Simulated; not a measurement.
ZnNi: levels along high-symmetry lines

```
Zn Ni
1.0
     2.75418    0.00000    0.00000
     0.00000    2.75418    0.00000
     0.00000    0.00000    3.21400
Zn Ni
1 1
Direct
  0.50000 0.50000 0.50000
  0.00000 0.00000 0.00000
```

Atoms are numbered in the order listed.

The cell is COD entry 1538139, as deposited and not checked against the literature; nothing was relaxed. It is an old determination, and later ones may differ.

Theory: DFT, PBE, all-electron LAPW, scalar-relativistic.

Numerical set-up: a Γ-centred 15×15×13 k mesh, Fermi–Dirac smearing of 0.05 eV, basis error target 0.25 meV/atom, spin-polarised from start moments Ni2 1.5 μB (the moments died away, and the run ended non-magnetic).

Points in fractions of the reciprocal vectors of this cell: Γ (0, 0, 0), X (0, 0.5, 0), M (0.5, 0.5, 0), Z (0, 0, 0.5), R (0, 0.5, 0.5), A (0.5, 0.5, 0.5). The path joins them by straight lines in the order Γ–X–M–Γ–Z–R–A–Z–X; legs that retrace an earlier one aren't tabulated. Energies are in eV from the Fermi level.

(1) Metal or insulator at this level of theory?

(2) Tabulate bands 15 to 22, counted from the lowest band of the run, along the path.

## Answers

(1) No gap opens: metallic or semimetallic.

(2) 
```json
{"k (1/Å)": "0.00", "point": "Γ", "band 15": "-2.26", "band 16": "-2.09", "band 17": "-0.90", "band 18": "-0.90", "band 19": "-0.71", "band 20": "3.80", "band 21": "9.10", "band 22": "9.10"}
{"k (1/Å)": "0.16", "point": "", "band 15": "-2.25", "band 16": "-2.08", "band 17": "-0.99", "band 18": "-0.91", "band 19": "-0.76", "band 20": "4.01", "band 21": "8.08", "band 22": "9.26"}
{"k (1/Å)": "0.33", "point": "", "band 15": "-2.22", "band 16": "-2.05", "band 17": "-1.22", "band 18": "-0.92", "band 19": "-0.86", "band 20": "4.60", "band 21": "6.14", "band 22": "9.73"}
{"k (1/Å)": "0.49", "point": "", "band 15": "-2.21", "band 16": "-2.02", "band 17": "-1.49", "band 18": "-1.01", "band 19": "-0.93", "band 20": "4.14", "band 21": "5.47", "band 22": "10.08"}
{"k (1/Å)": "0.65", "point": "", "band 15": "-2.25", "band 16": "-2.06", "band 17": "-1.75", "band 18": "-1.17", "band 19": "-0.95", "band 20": "2.37", "band 21": "6.56", "band 22": "10.43"}
{"k (1/Å)": "0.81", "point": "", "band 15": "-2.55", "band 16": "-2.14", "band 17": "-1.95", "band 18": "-1.30", "band 19": "-0.96", "band 20": "1.08", "band 21": "7.83", "band 22": "10.91"}
{"k (1/Å)": "0.98", "point": "", "band 15": "-3.37", "band 16": "-2.17", "band 17": "-2.07", "band 18": "-1.39", "band 19": "-0.97", "band 20": "0.44", "band 21": "9.25", "band 22": "11.52"}
{"k (1/Å)": "1.14", "point": "X", "band 15": "-4.10", "band 16": "-2.17", "band 17": "-2.12", "band 18": "-1.42", "band 19": "-0.97", "band 20": "0.27", "band 21": "10.65", "band 22": "10.97"}
{"k (1/Å)": "1.30", "point": "", "band 15": "-4.09", "band 16": "-2.12", "band 17": "-2.07", "band 18": "-1.40", "band 19": "-0.99", "band 20": "0.27", "band 21": "10.71", "band 22": "11.09"}
{"k (1/Å)": "1.47", "point": "", "band 15": "-4.04", "band 16": "-1.98", "band 17": "-1.95", "band 18": "-1.32", "band 19": "-1.04", "band 20": "0.28", "band 21": "10.90", "band 22": "11.20"}
{"k (1/Å)": "1.63", "point": "", "band 15": "-3.95", "band 16": "-1.78", "band 17": "-1.77", "band 18": "-1.21", "band 19": "-1.11", "band 20": "0.27", "band 21": "9.18", "band 22": "10.01"}
{"k (1/Å)": "1.79", "point": "", "band 15": "-3.23", "band 16": "-1.60", "band 17": "-1.53", "band 18": "-1.18", "band 19": "-1.05", "band 20": "0.25", "band 21": "7.34", "band 22": "8.08"}
{"k (1/Å)": "1.96", "point": "", "band 15": "-2.40", "band 16": "-1.44", "band 17": "-1.29", "band 18": "-1.24", "band 19": "-0.86", "band 20": "0.17", "band 21": "5.80", "band 22": "6.46"}
{"k (1/Å)": "2.12", "point": "", "band 15": "-1.72", "band 16": "-1.34", "band 17": "-1.28", "band 18": "-0.97", "band 19": "-0.66", "band 20": "-0.03", "band 21": "4.71", "band 22": "5.30"}
{"k (1/Å)": "2.28", "point": "M", "band 15": "-1.49", "band 16": "-1.30", "band 17": "-1.30", "band 18": "-0.57", "band 19": "-0.57", "band 20": "-0.34", "band 21": "4.31", "band 22": "4.86"}
{"k (1/Å)": "2.51", "point": "", "band 15": "-1.89", "band 16": "-1.36", "band 17": "-1.28", "band 18": "-1.03", "band 19": "-0.96", "band 20": "0.37", "band 21": "4.58", "band 22": "6.07"}
{"k (1/Å)": "2.74", "point": "", "band 15": "-2.21", "band 16": "-1.49", "band 17": "-1.44", "band 18": "-1.24", "band 19": "-1.24", "band 20": "1.46", "band 21": "4.82", "band 22": "9.00"}
{"k (1/Å)": "2.97", "point": "", "band 15": "-2.05", "band 16": "-1.74", "band 17": "-1.59", "band 18": "-1.40", "band 19": "-1.16", "band 20": "2.84", "band 21": "5.25", "band 22": "8.55"}
{"k (1/Å)": "3.20", "point": "", "band 15": "-1.97", "band 16": "-1.96", "band 17": "-1.55", "band 18": "-1.32", "band 19": "-1.08", "band 20": "4.46", "band 21": "5.99", "band 22": "6.78"}
{"k (1/Å)": "3.43", "point": "", "band 15": "-2.14", "band 16": "-2.02", "band 17": "-1.35", "band 18": "-1.03", "band 19": "-0.99", "band 20": "5.28", "band 21": "6.27", "band 22": "7.08"}
{"k (1/Å)": "3.66", "point": "", "band 15": "-2.23", "band 16": "-2.08", "band 17": "-1.05", "band 18": "-0.93", "band 19": "-0.80", "band 20": "4.21", "band 21": "8.08", "band 22": "8.37"}
{"k (1/Å)": "3.89", "point": "Γ", "band 15": "-2.26", "band 16": "-2.09", "band 17": "-0.90", "band 18": "-0.90", "band 19": "-0.71", "band 20": "3.80", "band 21": "9.10", "band 22": "9.10"}
{"k (1/Å)": "4.03", "point": "", "band 15": "-2.27", "band 16": "-2.12", "band 17": "-0.93", "band 18": "-0.93", "band 19": "-0.72", "band 20": "3.24", "band 21": "9.22", "band 22": "9.22"}
{"k (1/Å)": "4.17", "point": "", "band 15": "-2.29", "band 16": "-2.21", "band 17": "-1.00", "band 18": "-1.00", "band 19": "-0.72", "band 20": "2.05", "band 21": "9.58", "band 22": "9.58"}
{"k (1/Å)": "4.31", "point": "", "band 15": "-2.45", "band 16": "-2.31", "band 17": "-1.10", "band 18": "-1.10", "band 19": "-0.73", "band 20": "0.83", "band 21": "10.15", "band 22": "10.15"}
{"k (1/Å)": "4.45", "point": "", "band 15": "-2.97", "band 16": "-2.34", "band 17": "-1.20", "band 18": "-1.20", "band 19": "-0.74", "band 20": "-0.08", "band 21": "10.92", "band 22": "10.92"}
{"k (1/Å)": "4.59", "point": "", "band 15": "-3.81", "band 16": "-2.37", "band 17": "-1.29", "band 18": "-1.29", "band 19": "-0.75", "band 20": "-0.58", "band 21": "11.84", "band 22": "11.84"}
{"k (1/Å)": "4.73", "point": "", "band 15": "-4.80", "band 16": "-2.39", "band 17": "-1.36", "band 18": "-1.36", "band 19": "-0.78", "band 20": "-0.76", "band 21": "12.87", "band 22": "12.87"}
{"k (1/Å)": "4.87", "point": "Z", "band 15": "-5.59", "band 16": "-2.39", "band 17": "-1.38", "band 18": "-1.38", "band 19": "-0.83", "band 20": "-0.76", "band 21": "13.63", "band 22": "13.63"}
{"k (1/Å)": "5.03", "point": "", "band 15": "-5.58", "band 16": "-2.36", "band 17": "-1.38", "band 18": "-1.36", "band 19": "-0.82", "band 20": "-0.78", "band 21": "11.96", "band 22": "13.31"}
{"k (1/Å)": "5.20", "point": "", "band 15": "-5.31", "band 16": "-2.25", "band 17": "-1.38", "band 18": "-1.29", "band 19": "-0.83", "band 20": "-0.79", "band 21": "9.75", "band 22": "11.07"}
{"k (1/Å)": "5.36", "point": "", "band 15": "-4.67", "band 16": "-2.10", "band 17": "-1.39", "band 18": "-1.21", "band 19": "-0.90", "band 20": "-0.74", "band 21": "7.67", "band 22": "8.90"}
{"k (1/Å)": "5.52", "point": "", "band 15": "-3.91", "band 16": "-1.93", "band 17": "-1.44", "band 18": "-1.12", "band 19": "-0.98", "band 20": "-0.68", "band 21": "5.83", "band 22": "6.91"}
{"k (1/Å)": "5.69", "point": "", "band 15": "-3.08", "band 16": "-1.76", "band 17": "-1.54", "band 18": "-1.05", "band 19": "-1.04", "band 20": "-0.65", "band 21": "4.34", "band 22": "5.18"}
{"k (1/Å)": "5.85", "point": "", "band 15": "-2.36", "band 16": "-1.72", "band 17": "-1.57", "band 18": "-1.09", "band 19": "-0.98", "band 20": "-0.65", "band 21": "3.33", "band 22": "3.90"}
{"k (1/Å)": "6.01", "point": "R", "band 15": "-2.10", "band 16": "-1.83", "band 17": "-1.41", "band 18": "-1.11", "band 19": "-0.96", "band 20": "-0.69", "band 21": "2.97", "band 22": "3.38"}
{"k (1/Å)": "6.18", "point": "", "band 15": "-2.03", "band 16": "-2.02", "band 17": "-1.82", "band 18": "-0.69", "band 19": "-0.66", "band 20": "-0.58", "band 21": "2.98", "band 22": "3.41"}
{"k (1/Å)": "6.34", "point": "", "band 15": "-2.31", "band 16": "-2.26", "band 17": "-1.83", "band 18": "-0.69", "band 19": "-0.01", "band 20": "0.19", "band 21": "3.04", "band 22": "3.50"}
{"k (1/Å)": "6.50", "point": "", "band 15": "-2.61", "band 16": "-2.56", "band 17": "-1.52", "band 18": "-0.67", "band 19": "0.82", "band 20": "1.09", "band 21": "3.15", "band 22": "3.67"}
{"k (1/Å)": "6.66", "point": "", "band 15": "-2.87", "band 16": "-2.77", "band 17": "-1.16", "band 18": "-0.65", "band 19": "1.80", "band 20": "2.12", "band 21": "3.36", "band 22": "3.97"}
{"k (1/Å)": "6.83", "point": "", "band 15": "-3.06", "band 16": "-2.91", "band 17": "-0.86", "band 18": "-0.57", "band 19": "2.93", "band 20": "3.25", "band 21": "3.71", "band 22": "4.41"}
{"k (1/Å)": "6.99", "point": "", "band 15": "-3.09", "band 16": "-3.00", "band 17": "-0.76", "band 18": "-0.41", "band 19": "4.19", "band 20": "4.26", "band 21": "4.44", "band 22": "4.95"}
{"k (1/Å)": "7.15", "point": "A", "band 15": "-3.03", "band 16": "-3.03", "band 17": "-0.74", "band 18": "-0.33", "band 19": "4.87", "band 20": "5.27", "band 21": "5.27", "band 22": "5.43"}
{"k (1/Å)": "7.38", "point": "", "band 15": "-3.14", "band 16": "-2.90", "band 17": "-0.77", "band 18": "-0.49", "band 19": "3.17", "band 20": "3.50", "band 21": "5.40", "band 22": "5.60"}
{"k (1/Å)": "7.61", "point": "", "band 15": "-3.01", "band 16": "-2.57", "band 17": "-0.88", "band 18": "-0.87", "band 19": "1.47", "band 20": "1.49", "band 21": "6.08", "band 22": "6.10"}
{"k (1/Å)": "7.84", "point": "", "band 15": "-3.13", "band 16": "-2.19", "band 17": "-1.33", "band 18": "-1.08", "band 19": "0.13", "band 20": "0.32", "band 21": "6.97", "band 22": "7.16"}
{"k (1/Å)": "8.08", "point": "", "band 15": "-3.85", "band 16": "-1.84", "band 17": "-1.75", "band 18": "-1.12", "band 19": "-0.47", "band 20": "-0.43", "band 21": "8.21", "band 22": "8.60"}
{"k (1/Å)": "8.31", "point": "", "band 15": "-4.81", "band 16": "-2.09", "band 17": "-1.58", "band 18": "-0.98", "band 19": "-0.97", "band 20": "-0.66", "band 21": "9.84", "band 22": "10.35"}
{"k (1/Å)": "8.54", "point": "", "band 15": "-5.56", "band 16": "-2.32", "band 17": "-1.43", "band 18": "-1.28", "band 19": "-0.84", "band 20": "-0.77", "band 21": "11.83", "band 22": "12.31"}
{"k (1/Å)": "8.77", "point": "Z", "band 15": "-5.59", "band 16": "-2.39", "band 17": "-1.38", "band 18": "-1.38", "band 19": "-0.83", "band 20": "-0.76", "band 21": "13.63", "band 22": "13.63"}
{"k (1/Å)": "8.98", "point": "", "band 15": "-4.73", "band 16": "-2.35", "band 17": "-1.37", "band 18": "-1.34", "band 19": "-0.78", "band 20": "-0.75", "band 21": "11.38", "band 22": "12.98"}
{"k (1/Å)": "9.20", "point": "", "band 15": "-3.60", "band 16": "-2.24", "band 17": "-1.43", "band 18": "-1.24", "band 19": "-0.83", "band 20": "-0.30", "band 21": "8.40", "band 22": "12.32"}
{"k (1/Å)": "9.41", "point": "", "band 15": "-2.74", "band 16": "-2.10", "band 17": "-1.62", "band 18": "-1.15", "band 19": "-0.90", "band 20": "0.83", "band 21": "5.65", "band 22": "11.99"}
{"k (1/Å)": "9.62", "point": "", "band 15": "-2.41", "band 16": "-1.98", "band 17": "-1.83", "band 18": "-1.16", "band 19": "-0.95", "band 20": "2.22", "band 21": "3.77", "band 22": "11.44"}
{"k (1/Å)": "9.84", "point": "", "band 15": "-2.59", "band 16": "-2.10", "band 17": "-1.89", "band 18": "-1.27", "band 19": "-0.96", "band 20": "1.20", "band 21": "5.50", "band 22": "11.19"}
{"k (1/Å)": "10.05", "point": "", "band 15": "-3.36", "band 16": "-2.15", "band 17": "-2.04", "band 18": "-1.38", "band 19": "-0.97", "band 20": "0.44", "band 21": "8.22", "band 22": "11.18"}
{"k (1/Å)": "10.27", "point": "X", "band 15": "-4.10", "band 16": "-2.17", "band 17": "-2.12", "band 18": "-1.42", "band 19": "-0.97", "band 20": "0.27", "band 21": "10.65", "band 22": "10.97"}
```

The run behind this (2 atoms in its input) took 3.1 min on one thread of Arm Neoverse V1. The command was `dft run input.yaml --threads 1 --pin off --max-ram 3072MiB --backend cpu --events-out ev --progress --plain --runs-dir out`. The host was shared with other jobs. The program was a development build.
